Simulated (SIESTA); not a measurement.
Write the native input for SIESTA 5.4.2 that does the following.

* Task: single point
* Functional: PBE
* Potentials or basis: PseudoDojo 0.4 standard (PBE files)
* Basis: SZP (energy shift 0.003 Ry)
* Grid cutoff: 800 Ry
* Energy shift: 0.003 Ry
* k mesh: 10 × 10 × 10
* Occupations: fermi-dirac, width 0.05 eV
* Spin: no spin polarisation

NbC (Niobocarbide):

```
Nb C
1.0
     0.00000    2.23455    2.23455
     2.23455    0.00000    2.23455
     2.23455    2.23455    0.00000
Nb C
1 1
Direct
  0.00000 0.00000 0.00000
  0.50000 0.50000 0.50000
```

The input as run:

NbC.fdf

```
SystemName                      Niobocarbide
SystemLabel                     NbC
NumberOfSpecies                 2
NumberOfAtoms                   2
%block ChemicalSpeciesLabel
  1  41 Nb
  2   6 C
%endblock ChemicalSpeciesLabel

LatticeConstant                 1.0 Ang
%block LatticeVectors
     0.0000000000     2.2345500000     2.2345500000
     2.2345500000     0.0000000000     2.2345500000
     2.2345500000     2.2345500000     0.0000000000
%endblock LatticeVectors
AtomicCoordinatesFormat         Fractional
%block AtomicCoordinatesAndAtomicSpecies
     0.0000000000     0.0000000000     0.0000000000  1  Nb
     0.5000000000     0.5000000000     0.5000000000  2  C
%endblock AtomicCoordinatesAndAtomicSpecies

%block kgrid.MonkhorstPack
   10   0   0  0.0
    0  10   0  0.0
    0   0  10  0.0
%endblock kgrid.MonkhorstPack
XC.Functional                   GGA
XC.Authors                      PBE
PAO.BasisSize                   SZP
PAO.EnergyShift                 0.003 Ry
Mesh.Cutoff                     800 Ry
OccupationFunction              FD
ElectronicTemperature           0.05 eV
MaxSCFIterations                120
SCF.MustConverge                false
SCF.Mixer.Method                Pulay
SCF.Mixer.Weight                0.25
SCF.Mixer.History               8
SCF.DM.Tolerance                5.0e-05
SCF.H.Tolerance                 1.0e-03 eV
WriteForces                     true
Charge.Mulliken                 end
```

Potentials or basis: PseudoDojo 0.4 standard (PBE files), SZP (energy shift 0.003 Ry).

Run with:

```console
$ siesta NbC.fdf > NbC.out 2>&1
```

It gave:

- Pressure: 7.6 GPa
- Band gap on the k mesh: none (metal or under the smearing width)

Caveat: the basis of atomic orbitals isn't converged, which shifts pressures, moduli and gaps.

Run time: 67 s on 1 thread of Intel(R) Xeon(R) 6975P-C (Granite Rapids) (shared host), peak memory 0.33 GiB.
